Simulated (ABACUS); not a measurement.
**SnSb under changes of volume**

One of the cells (28.793 Å³/atom); the others are scaled copies at fixed shape and fractional positions:

```
Sb Sn
1.0
     0.00000    3.06500    3.06500
     3.06500    0.00000    3.06500
     3.06500    3.06500    0.00000
Sb Sn
1 1
Cartesian
  3.0650 3.0650 3.0650
  0.0000 0.0000 0.0000
```

Measurements of this composition are mostly on another form, of space group No. 166.

| Property | Result |
| --- | --- |
| Program | ABACUS 3.10.1 |
| Functional | PBE |
| Potentials or basis | PseudoDojo NC SR 0.4.1 PBE standard |
| Cutoff | 1102 eV |
| Density cutoff | 4408 eV |
| Basis | plane waves |
| k mesh | 8 × 8 × 8 |
| Occupations | fermi-dirac, width 0.05 eV |
| Spin | no spin polarisation |

| volume (Å³/atom) | energy over the lowest point (meV/atom) | pressure (GPa) |
| --- | --- | --- |
| 27.066 | 42.49 | 5.8 |
| 27.642 | 24.42 | 4.2 |
| 28.217 | 11.71 | 2.8 |
| 28.793 | 3.77 | 1.6 |
| 29.369 | 0.03 | 0.5 |
| 29.945 | 0.00 | -0.5 |
| 30.521 | ? | ? |

Question: What does the run at 30.521 Å³/atom give?

Answer: Energy over the lowest point 3.25 meV/atom; pressure -1.3 GPa.

Worked out: A Birch-Murnaghan fit of order 3 (a polynomial in V^(-2/3)) to the other rows has its minimum at 29.66 Å³/atom with B0 = V·E''(V) = 50 GPa and B' = 5.3. It gives 3.27 meV/atom at 30.521 Å³/atom, against the run's 3.25, and -dE/dV = -1.3 GPa, against -1.3.

Energies are extrapolated to zero smearing.

Run times: 7 timed runs behind this (PBE equation of state; inputs of 2 atoms) needed 8.5 to 9.5 s of wall time each (median 8.9 s), on 4 MPI ranks of Intel Xeon Platinum 8488C (Sapphire Rapids). Launch command: `OMP_NUM_THREADS=1 mpirun -np 4 abacus > log`. The hosts were shared with other jobs.
